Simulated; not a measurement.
The system is Al2O3.

```xyz
10
Lattice="4.4335 -2.8699 0.0000 4.4335 2.8699 0.0000 -2.1886 0.0000 4.6579" Properties=species:S:1:pos:R:3 pbc="T T T"
Al    6.4838    0.5316    1.9514
Al    0.1946   -0.5316    2.7064
Al    5.3895   -0.5316    4.2804
Al    1.2889    0.5316    0.3775
O     1.7649   -0.6086    1.6533
O     3.8863   -2.6251    1.1645
O     6.0078   -0.6086    0.6756
O     4.9135    0.6086    3.0045
O     2.7921    2.6251    3.4934
O     0.6706    0.6086    3.9822
```

The cell comes from a database or a generator and needn't be the stable form of this composition.

| Quantity | Value |
| --- | --- |
| Program | unnamed code |
| Task | relaxation of cell and atoms |
| Functional | PBEsol |
| Dispersion | D3(BJ) |
| Potentials or basis | built-in PAW |
| Cutoff | 420 eV (not typed: the program's choice for these potentials) |
| k mesh | 6 × 6 × 6 |
| Occupations | fermi-dirac, width 0.05 eV |
| Spin | no spin polarisation |

At the start: volume 11.85 Å³/atom.

Where does the relaxation end?

It ends after 10 steps and the volume is 11.42 Å³/atom (-3.6 %); space group C2/c (No. 15, to 0.05 Å).

Step by step:
| step | energy change (eV) | largest force (eV/Å) | volume (Å³) |
| --- | --- | --- | --- |
| 1 | 0.0000 | 0.1213 | 118.53 |
| 2 | -0.0460 | 0.1005 | 116.64 |
| 3 | -0.0729 | 0.0362 | 114.43 |
| 4 | -0.0731 | 0.0270 | 114.48 |
| 5 | -0.0738 | 0.0205 | 114.33 |
| 6 | -0.0734 | 0.0105 | 114.47 |
| 7 | -0.0734 | 0.0085 | 114.49 |
| 8 | -0.0594 | 0.0088 | 114.49 |
| 9 | -0.0609 | 0.0012 | 114.21 |
| 10 | -0.0597 | 0.0013 | 114.21 |

Final structure:
```xyz
10
Lattice="4.3350 -2.8566 0.0004 4.3350 2.8566 0.0004 -2.1395 0.0000 4.6111" Properties=species:S:1:pos:R:3 pbc="T T T"
Al    6.3355    0.5236    1.9263
Al    0.1950   -0.5236    2.6857
Al    5.2657   -0.5236    4.2318
Al    1.2647    0.5236    0.3802
O     1.7522   -0.6086    1.6427
O     3.8001   -2.6051    1.1532
O     5.8480   -0.6086    0.6637
O     4.7783    0.6086    2.9693
O     2.7304    2.6051    3.4588
O     0.6824    0.6086    3.9482
```

Caveat: the plane-wave basis is chosen anew once the cell has moved, so the energies of steps on either side of that aren't comparable; the pressure holds a Pulay correction of +0.7 GPa for the finite cutoff; the PAW data sets come from PBE, with cores solved anew for the run's functional, which leaves a small shift of forces and pressure.

Time and hardware: the PBEsol+D3(BJ) cell relaxation behind this (10 atoms in its input) needed 49 s (wall time) on 4 threads of Arm Neoverse V1, with a peak memory of 0.56 GiB. Command: `dft run input.yaml --threads 4 --pin off --max-ram 11264MiB --backend cpu --events-out ev --progress --plain --runs-dir out`. The host was shared with other jobs. The program was a development build.
